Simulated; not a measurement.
# BeCo: further runs on the relaxed cell

The task here is to estimate one member of a computed series from the others.

Program: an electronic-structure code. Level of theory: DFT r2SCAN, scalar-relativistic, plane waves, PAW. These are calculated values, not measurements.

1 further run of the same task is left out (set aside as unsound or not needed).

## The starting structure

The structure is cubic, space group Pm-3m (No. 221). Conventional cell: a = 2.573 Å, b = 2.573 Å, c = 2.573 Å, α = 90.00°, β = 90.00°, γ = 90.00°. Be (site symmetry m-3m) has 8 Co at 2.23 Å in its first shell of neighbours. Co (site symmetry m-3m) has 8 Be at 2.23 Å in its first shell of neighbours.

Structure file:

```cif
data_structure
_symmetry_space_group_name_H-M 'P 1'
_symmetry_Int_Tables_number 1
_cell_length_a 2.5729
_cell_length_b 2.5729
_cell_length_c 2.5729
_cell_angle_alpha 90.000
_cell_angle_beta 90.000
_cell_angle_gamma 90.000
_cell_volume 17.03
loop_
_atom_site_label
_atom_site_type_symbol
_atom_site_fract_x
_atom_site_fract_y
_atom_site_fract_z
_atom_site_occupancy
Be1 Be 0.00000 0.00000 0.00000 1
Co1 Co 0.50000 0.50000 0.50000 1
```

It is the result of an earlier relaxation at this level (volume 8.52 Å³/atom; gap on the mesh: none (metal), site moments up to 0.5 μB).

Set-up of the first run:

Contents of input.yaml:

```yaml
crystal:
  lattice:
    - [2.5728578801, 0.0, 0.0]
    - [0.0, 2.5728578801, 0.0]
    - [0.0, 0.0, 2.5728578801]
  atoms:
    - { symbol: Be, position: [0.0, 0.0, 0.0] }
    - { symbol: Co, position: [0.5, 0.5, 0.5], spin: 0.56 }
basis:
  ecutwfc: 500
kpoints:
  mp_grid: { grid: [16, 16, 16] }
  band_path:
    path:
      - [[0.0, 0.0, 0.0], [0.0, 0.5, 0.0], [0.5, 0.5, 0.0], [0.0, 0.0, 0.0], [0.5, 0.5, 0.5], [0.0, 0.5, 0.0]]
      - [[0.5, 0.5, 0.5], [0.5, 0.5, 0.0]]
    npoints: 14
hamiltonian:
  xc: r2scan
scf:
  occupations: { method: gaussian, width: 0.1 }
  n_extra_bands: 6
output:
  forces: true
  stress: true
  eigenvalues: true
  populations: true
  dos: { projected: true, de: 0.02, nscf_kmesh: { grid: [24, 24, 24] } }
  bader: true
  write_density: true
  write_potential: true
  elf: true
  volumetric_format: npy
magnetization:
  spin_polarized: true
checkpoint:
  read: start.run
  write: ck
  compress: false
  write_wavefunctions: false
  write_every: 100000
```

On the command line:

```console
dft run input.yaml --threads 1 --pin off --max-ram 2560MiB --backend cpu --events-out ev --progress --plain --runs-dir out
```

Steps of the session up to this table: Bands, states and charges; The cell as listed, for comparison; The cell scaled to 0.97 of its volume; The cell scaled to 1.03 of its volume; Volume × 0.94; Point at V/V0 = 1.06; Volume × 0.91; Volume × 1.10; Point at V/V0 = 0.88.

One of the session's tables, all rows but one given; the rest of the session is left out.

It belongs to the step «Energy against volume». 

```
volume (Å³/atom)  energy above the lowest point (meV/atom)  pressure (GPa)  largest moment (μB)
           7.494                                      99.7           35.05                 0.38
           7.749                                         ?               ?                    ?
           8.005                                      22.1           14.77                 0.45
           8.260                                       5.1            6.79                 0.48
           8.516                                       0.0           -0.03                 0.51
           8.771                                       5.0           -5.83                 0.55
           9.027                                      18.4          -10.63                 0.62
           9.367                                      46.4          -15.62                 0.78
```

Estimate the missing values for volume (Å³/atom) = 7.749.

Worked estimate for «energy above the lowest point (meV/atom)». A straight line through the neighbours (7.494, 99.7) and (8.005, 22.1) gives 99.7 + (22.1 − 99.7) × (7.749 − 7.494) / (8.005 − 7.494) = 61.0; a parabola fitted to 3 rows on both sides gives 53.7.

As computed: energy above the lowest point (meV/atom): 52.8; pressure (GPa): 24.11; largest moment (μB): 0.42. In «energy above the lowest point (meV/atom)» the line misses by +8.2 and the parabola by +0.9.

Limits of these values: Other magnetic orders or occupations could lie lower; they were not searched in full. Warnings in the runs' records: stability check not made.

Run times: 10 of the runs behind this (inputs of 2 atoms) needed 23 to 88 s of wall time each (median 26 s), on one thread of Arm Neoverse V1 or Arm Neoverse V2. Among them: r2SCAN single point (8 runs), 23 to 32 s each; r2SCAN cell relaxation, 88 s. Each time covers all that its run computed. The hosts were shared, and the program was a development build.
